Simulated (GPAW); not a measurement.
# HgSe (Fm-3m) in GPAW: convergence with grid spacing (A)

Aim: find how far grid spacing (A) must go before the results for HgSe settle, at PBE. This setting moves, with any that are tied to it; all else stays.

All numbers are computed with GPAW 26.7.0; they aren't measurements. Logs are shortened: lines on timing, memory, paths and dates and some standing lists are left out, and cuts for length are marked. The log counts tension as positive stress, the text compression.

### Step 1. Starting point

The structure is cubic, space group Fm-3m (No. 225). Conventional cell: a = 5.809 Å, b = 5.809 Å, c = 5.809 Å, α = 90.00°, β = 90.00°, γ = 90.00°. Hg (site symmetry m-3m) has 6 Se at 2.90 Å as nearest neighbours. Se (site symmetry m-3m) is surrounded by 6 Hg at 2.90 Å.

Measurements of this composition are mostly on another form, of space group No. 216.

### Step 2. With grid spacing (A) 0.26

run.py reads:

```python
from ase import Atoms
from ase.dft.bandgap import bandgap
from ase.io import write
from gpaw import GPAW

atoms = Atoms(['Hg', 'Se'],
              cell=[[0.0, 2.904612, 2.904612],
                    [2.904612, 0.0, 2.904612],
                    [2.904612, 2.904612, 0.0]],
              scaled_positions=[[0.0, 0.0, 0.0],
                                [0.5, 0.5, 0.5]],
              pbc=True)

calc = GPAW(mode='fd',
            h=0.26,
            xc='PBE',
            kpts={'size': (8, 8, 8), 'gamma': True},
            occupations={'name': 'fermi-dirac', 'width': 0.05},
            nbands=18,
            convergence={'density': 1e-05, 'energy': 1e-05},
            maxiter=100,
            txt='gpaw.txt')
atoms.calc = calc
energy = atoms.get_potential_energy()
forces = atoms.get_forces()
calc.write('gs.gpw')
write('result.traj', atoms)
print(f'Energy: {energy:.6f} eV')
print('Forces (eV/A):')
print(forces.round(4))
print('Fermi level:', round(calc.get_fermi_level(), 4), 'eV')
print(f'Gap: {bandgap(calc)[0]:.4f} eV, direct: {bandgap(calc, direct=True)[0]:.4f} eV')
```

Potentials or basis: GPAW PAW data sets (gpaw-data 1.2.1), fd.

Command:

```bash
$ OMP_NUM_THREADS=1 python run.py
```

gpaw.txt:

```text
__  _  _
 | _ |_)|_||  |
 |__||  | ||/\| - 26.7.0

Input parameters:
  mode=FD(),
  convergence={'density': 1e-05, 'energy': 1e-05},
  h=0.26,
  kpts=MonkhorstPack(size=(8, 8, 8), gamma=True),
  maxiter=100,
  nbands=18,
  occupations=Occupations(name='fermi-dirac', width=0.05),
  xc=XC(name='PBE')

Diagonalizing LCAO Hamiltonian
Converting LCAO to fd mode

                Se

       Hg

Atoms  # Å, Bohr magnetons
|   | symbol |        x |        y |        z |    initial magnetic moments |
|---|--------|----------|----------|----------|-----------------------------|
| 0 |     Hg | 0.000000 | 0.000000 | 0.000000 | ( 0.0000,  0.0000,  0.0000) |
| 1 |     Se | 2.904612 | 2.904612 | 2.904612 | ( 0.0000,  0.0000,  0.0000) |

Unit cell  # Å
| periodic |        x |        y |        z |  lengths |    angles |
|----------|----------|----------|----------|----------|-----------|
|      yes | 0.000000 | 2.904612 | 2.904612 | 4.107742 | 60.000000 |
|      yes | 2.904612 | 0.000000 | 2.904612 | 4.107742 | 60.000000 |
|      yes | 2.904612 | 2.904612 | 0.000000 | 4.107742 | 60.000000 |

Number of symmetries: 48
Symmetry operations  # r_c * U_cc + t_c -> r_c
|    | kind |            matrix            |
|----|------|------------------------------|
|  0 |  σ   |  1, 0, 0,  1, 0,-1,  1,-1, 0 |
|  1 |  C2  |  1, 0, 0,  1,-1, 0,  1, 0,-1 |
|  2 |  E   |  1, 0, 0,  0, 1, 0,  0, 0, 1 |
|  3 |  σ   |  1, 0, 0,  0, 0, 1,  0, 1, 0 |
|  4 |  C4  |  1, 0,-1,  1, 0, 0,  1,-1, 0 |
|  5 |  S6  |  1, 0,-1,  1,-1, 0,  1, 0, 0 |
|  6 |  σ   |  1, 0,-1,  0, 1,-1,  0, 0,-1 |
|  7 |  C3  |  1, 0,-1,  0, 0,-1,  0, 1,-1 |
|  8 |  S6  |  1,-1, 0,  1, 0, 0,  1, 0,-1 |
|  9 |  C4  |  1,-1, 0,  1, 0,-1,  1, 0, 0 |
| 10 |  C3  |  1,-1, 0,  0,-1, 1,  0,-1, 0 |
| 11 |  σ   |  1,-1, 0,  0,-1, 0,  0,-1, 1 |
| 12 |  σ   |  0, 1, 0,  1, 0, 0,  0, 0, 1 |
| 13 |  C4  |  0, 1, 0,  0, 1,-1, -1, 1, 0 |
| 14 |  C3  |  0, 1, 0,  0, 0, 1,  1, 0, 0 |
| 15 |  S6  |  0, 1, 0, -1, 1, 0,  0, 1,-1 |
| 16 |  C2  |  0, 1,-1,  1, 0,-1,  0, 0,-1 |
| 17 |  σ   |  0, 1,-1,  0, 1, 0, -1, 1, 0 |
| 18 |  S4  |  0, 1,-1,  0, 0,-1,  1, 0,-1 |
| 19 |  C4  |  0, 1,-1, -1, 1, 0,  0, 1, 0 |
| 20 |  C3  |  0, 0, 1,  1, 0, 0,  0, 1, 0 |
| 21 |  σ   |  0, 0, 1,  0, 1, 0,  1, 0, 0 |
| 22 |  S6  |  0, 0, 1,  0,-1, 1, -1, 0, 1 |
| 23 |  C4  |  0, 0, 1, -1, 0, 1,  0,-1, 1 |
| 24 |  S4  |  0, 0,-1,  1, 0,-1,  0, 1,-1 |
| 25 |  C3  |  0, 0,-1,  0, 1,-1,  1, 0,-1 |
| 26 |  C2  |  0, 0,-1,  0,-1, 0, -1, 0, 0 |
| 27 |  S6  |  0, 0,-1, -1, 0, 0,  0,-1, 0 |
| 28 |  S4  |  0,-1, 1,  1,-1, 0,  0,-1, 0 |
| 29 |  C4  |  0,-1, 1,  0, 0, 1, -1, 0, 1 |
| 30 |  C2  |  0,-1, 1,  0,-1, 0,  1,-1, 0 |
| 31 |  σ   |  0,-1, 1, -1, 0, 1,  0, 0, 1 |
| 32 |  C3  |  0,-1, 0,  1,-1, 0,  0,-1, 1 |
| 33 |  S6  |  0,-1, 0,  0, 0,-1, -1, 0, 0 |
| 34 |  S4  |  0,-1, 0,  0,-1, 1,  1,-1, 0 |
| 35 |  C2  |  0,-1, 0, -1, 0, 0,  0, 0,-1 |
| 36 |  C2  | -1, 1, 0,  0, 1, 0,  0, 1,-1 |
| 37 |  S6  | -1, 1, 0,  0, 1,-1,  0, 1, 0 |
| 38 |  S4  | -1, 1, 0, -1, 0, 1, -1, 0, 0 |
| 39 |  C3  | -1, 1, 0, -1, 0, 0, -1, 0, 1 |
| 40 |  S6  | -1, 0, 1,  0, 0, 1,  0,-1, 1 |
| 41 |  C2  | -1, 0, 1,  0,-1, 1,  0, 0, 1 |
| 42 |  C3  | -1, 0, 1, -1, 1, 0, -1, 0, 0 |
| 43 |  S4  | -1, 0, 1, -1, 0, 0, -1, 1, 0 |
| 44 |  C2  | -1, 0, 0,  0, 0,-1,  0,-1, 0 |
| 45 |  i   | -1, 0, 0,  0,-1, 0,  0, 0,-1 |
| 46 |  σ   | -1, 0, 0, -1, 1, 0, -1, 0, 1 |
| 47 |  C2  | -1, 0, 0, -1, 0, 1, -1, 1, 0 |

BZ-sampling:
  Number of BZ points: 512
  Number of IBZ points: 29

  Monkhorst-Pack size: [8, 8, 8]
  Monkhorst-Pack shift: [0.0625, 0.0625, 0.0625]

K-points  # in reciprocal-cell coordinates
|     |                                coordinates |     weight |
|-----|--------------------------------------------|------------|
|   0 | (  0.00000000,   0.00000000,   0.00000000) | 0.00195312 |
|   1 | (  0.12500000,   0.12500000,   0.00000000) | 0.01171875 |
|   2 | (  0.12500000,   0.12500000,   0.12500000) | 0.01562500 |
|   3 | (  0.25000000,   0.12500000,   0.12500000) | 0.02343750 |
|   4 | (  0.25000000,   0.25000000,   0.00000000) | 0.01171875 |
|   5 | (  0.25000000,   0.25000000,   0.12500000) | 0.04687500 |
|   6 | (  0.25000000,   0.25000000,   0.25000000) | 0.01562500 |
|   7 | (  0.37500000,   0.25000000,  -0.37500000) | 0.04687500 |
|   8 | (  0.37500000,   0.25000000,   0.12500000) | 0.04687500 |
|   9 | (  0.37500000,   0.25000000,   0.25000000) | 0.04687500 |
| ... |                                            |            |
|  28 | (  0.50000000,   0.50000000,   0.50000000) | 0.00781250 |

Uniform wave function grid shape: (np.int64(12), np.int64(12), np.int64(12))
Spin-components: 1 (collinear spins)
Bands:           18
Projectors:      11
Spin-degeneracy: 2
Datatype:        complex128

Parallelization:
  kpt:    1
  domain: 1
  band:   1

Density:
  Valence electrons: 24.0
  Components: 1
  Grid points: [12 12 12]
  Charge: 0.0  # |e|

Potential:
  Grid points: [12 12 12]

species:
  Hg:
    name:    Mercury
    Z:       80.0
    valence: 18
    core:    62
    charge:  0.0  # [|e|]
    compensation charges:
      type: gauss
      rc: 0.41  # [Å]
      lmax: 2
    cutoffs:
      filter: 2.17  # [Å]
      core: 2.06  # [Å]
    projectors
    | kind |    occ | energy [eV] | rcut [Å] |
    |------|--------|-------------|----------|
    |   6s |  2.000 |      -6.783 |    1.307 |
    |   5p |  6.000 |     -66.572 |    1.291 |
    |   6p |  0.000 |      -1.056 |    1.291 |
    |   5d | 10.000 |      -9.891 |    1.302 |
    |    s |        |      20.429 |    1.307 |
    |    d |        |      17.320 |    1.302 |

    Using partial waves for Hg as LCAO basis

  Se:
    name:    Selenium
    Z:       34.0
    valence: 6
    core:    28
    charge:  0.0  # [|e|]
    compensation charges:
      type: gauss
      rc: 0.27  # [Å]
      lmax: 2
    cutoffs:
      filter: 1.77  # [Å]
      core: 2.67  # [Å]
    projectors
    | kind |    occ | energy [eV] | rcut [Å] |
    |------|--------|-------------|----------|
    |   4s |  2.000 |     -17.277 |    0.847 |
    |   4p |  4.000 |      -6.512 |    1.005 |
    |    s |        |       9.935 |    0.847 |
    |    p |        |      20.699 |    1.005 |
    |    d |        |       0.000 |    0.847 |

    Using partial waves for Se as LCAO basis

Reference energy: -599259.310858  # eV

eigensolver:
  PPCG
  Converge bands: occupied
  niter=2

density mixing:
  MSR1-Mixer
  Pratt-step length: 0.05
  Maximum mixing coefficient: 0.75
  Old densities: 10
  SVD Regularization: 0.005
  Good broyden scale: 1.0
  Trust region scale: 1.0
  Backstep threshold: 4.0
  History deletion threshold: 6.0
  Fourier metric: weight=20.0, sigma=0.015

occupation numbers:
  Fermi-Dirac:
    width: 0.0500  # eV

FastPoissonSolver using
    Stencil: 12*3+1=37 point O(h^6) finite-difference Laplacian
    FFT axes: [np.int64(0), np.int64(1), np.int64(2)]
    FST axes: []

xc functional:
  name: PBE with 2 nearest neighbor stencil
interpolation: tri-quintic # 5. degree polynomial

convergence criteria:
[... 6 lines left out ...]
|iter     | |      energy | eigst |  dens |
|---------|-|-------------|-------|-------|
|iter:   1| |   -4.765893 | +0.07 |       |
|iter:   2| |   -4.728260 | -1.52 | -1.36 |
|iter:   3| |   -4.592183 | -1.53 | -1.40 |
|iter:   4| |   -4.614568 | -2.44 | -1.99 |
|iter:   5| |   -4.621654 | -2.74 | -2.36 |
|iter:   6| |   -4.621899 | -3.98 | -3.30 |
|iter:   7| |   -4.621938 | -4.54 | -3.79 |
|iter:   8| |   -4.621941c| -5.63 | -4.28 |
|iter:   9| |   -4.621943c| -6.21 | -4.69 |
|iter:  10| |   -4.621942c| -7.38 | -5.31c|
|iter:  11| |   -4.621943c| -7.84c| -5.69c|

Converged in 11 steps
Energy contributions relative to reference atoms: (reference = -599259.310858)

Energy contributions:
  Kinetic:          30.375231
  Coulomb:         -25.934607
  Zero:             -1.581943
  External:          0.000000
  Xc:               -7.475411
  Entropy:          -0.010424
  Spinorbit:         0.000000
  ----------------------------
  Free energy:      -4.627155
  Extrapolated:     -4.621943

dipole moment: (-19.863332, -19.863332, -19.863332)  # |e|*Ang

Fermi level: 5.722
Eigenvalues  # (at kpt = [0.000, 0.000, 0.000])
| band index |      eig [eV] | occ [0-2] |
|------------|---------------|-----------|
|          0 |       -57.143 |     2.000 |
|        ... |               |           |
|          5 |        -0.816 |     2.000 |
|          6 |        -0.810 |     2.000 |
|          7 |        -0.807 |     2.000 |
|          8 |        -0.807 |     2.000 |
|          9 |         4.389 |     2.000 |
|         10 |         4.654 |     2.000 |
|         11 |         4.682 |     2.000 |
|         12 |         4.682 |     2.000 |
|         13 |        14.806 |     0.000 |
|         14 |        14.813 |     0.000 |
|         15 |        15.265 |     0.000 |
|         16 |        15.289 |     0.000 |
|         17 |        15.289 |     0.000 |

No gap
No difference between direct/indirect transitions

Forces  # eV/Ang
|       x |        y |        z |
|---------|----------|----------|
| 0.00000 |  0.00000 |  0.00000 |  # Hg   0
| 0.00000 | -0.00000 | -0.00000 |  # Se   1

# Writing to gs.gpw (mode='')
```

It took 13 s on 1 thread of Arm Neoverse V1, shared host; peak memory 0.14 GiB.

What came out:

```
Free energy            : -4.6272 eV
Band gap on the k mesh : none (metal or under the smearing width)
```

### Step 3. With grid spacing (A) 0.23

run.py, as its differences from that of step 2:

```diff
@@ -14,3 +14,3 @@
 calc = GPAW(mode='fd',
-            h=0.26,
+            h=0.23,
             xc='PBE',
```

Potentials or basis: GPAW PAW data sets (gpaw-data 1.2.1), fd.

Command:

```bash
$ OMP_NUM_THREADS=1 python run.py
```

It took 25 s on 1 thread of Arm Neoverse V1, shared host; peak memory 0.19 GiB.

Results:

```
Free energy            : -4.5956 eV
Band gap on the k mesh : none (metal or under the smearing width)
```

### Step 4. With grid spacing (A) 0.2

run.py, as its differences from that of step 3:

```diff
@@ -14,3 +14,3 @@
 calc = GPAW(mode='fd',
-            h=0.23,
+            h=0.2,
             xc='PBE',
```

Command:

```bash
$ OMP_NUM_THREADS=1 python run.py
```

It took 24 s on 1 thread of Arm Neoverse V1, shared host; peak memory 0.19 GiB.

The run converged. Its results:

- Free energy: -4.5956 eV
- Band gap on the k mesh: none (metal or under the smearing width)

### Step 5. With grid spacing (A) 0.18

run.py, as its differences from that of step 4:

```diff
@@ -14,3 +14,3 @@
 calc = GPAW(mode='fd',
-            h=0.2,
+            h=0.18,
             xc='PBE',
```

Command:

```bash
$ OMP_NUM_THREADS=1 python run.py
```

Wall time 42 s (1 thread of Arm Neoverse V1, shared host); peak memory 0.26 GiB.

The run converged. Its results:

```
Free energy            : -4.5963 eV
Band gap on the k mesh : none (metal or under the smearing width)
```

### Step 6. With grid spacing (A) 0.16

run.py, as its differences from that of step 5:

```diff
@@ -14,3 +14,3 @@
 calc = GPAW(mode='fd',
-            h=0.18,
+            h=0.16,
             xc='PBE',
```

Potentials or basis: GPAW PAW data sets (gpaw-data 1.2.1), fd.

Command:

```bash
$ OMP_NUM_THREADS=1 python run.py
```

Run time: 43 s. Hardware: 1 thread of Arm Neoverse V1, shared host; peak memory 0.26 GiB.

The run converged. Its results:

```
Free energy            : -4.5963 eV
Band gap on the k mesh : none (metal or under the smearing width)
```

### Step 7. With grid spacing (A) 0.14

run.py, as its differences from that of step 6:

```diff
@@ -14,3 +14,3 @@
 calc = GPAW(mode='fd',
-            h=0.16,
+            h=0.14,
             xc='PBE',
```

Command:

```bash
$ OMP_NUM_THREADS=1 python run.py
```

It took 74 s on 1 thread of Arm Neoverse V1, shared host; peak memory 0.36 GiB.

It converged, with:

```
Free energy            : -4.5962 eV
Band gap on the k mesh : none (metal or under the smearing width)
```

### Step 8. With grid spacing (A) 0.12

run.py, as its differences from that of step 7:

```diff
@@ -14,3 +14,3 @@
 calc = GPAW(mode='fd',
-            h=0.14,
+            h=0.12,
             xc='PBE',
```

Command:

```bash
$ OMP_NUM_THREADS=1 python run.py
```

Run time: 1.9 min. Hardware: 1 thread of Arm Neoverse V1, shared host; peak memory 0.5 GiB.

Results (log left out):

```yaml
Free_energy: -4.5954 eV
Band_gap_on_the_k_mesh: none (metal or under the smearing width)
```

### Step 9. Summary

```csv
grid spacing (A),"energy less the tightest run, at zero smearing (meV/atom)",SCF cycles,CPU time (s),peak memory (GiB)
0.26,-15.86,11,13,0.14
0.23,-0.08,11,25,0.19
0.2,-0.08,11,24,0.19
0.18,-0.41,11,42,0.26
0.16,-0.41,11,43,0.26
0.14,-0.36,11,74,0.36
0.12,0.00,12,110,0.5
```

Against the tightest run, the energy stays within 1 meV/atom from 0.23 on. The tightest run that finished is the yardstick and may itself not be fully converged.

Caveats: the real-space grid adds noise to forces.
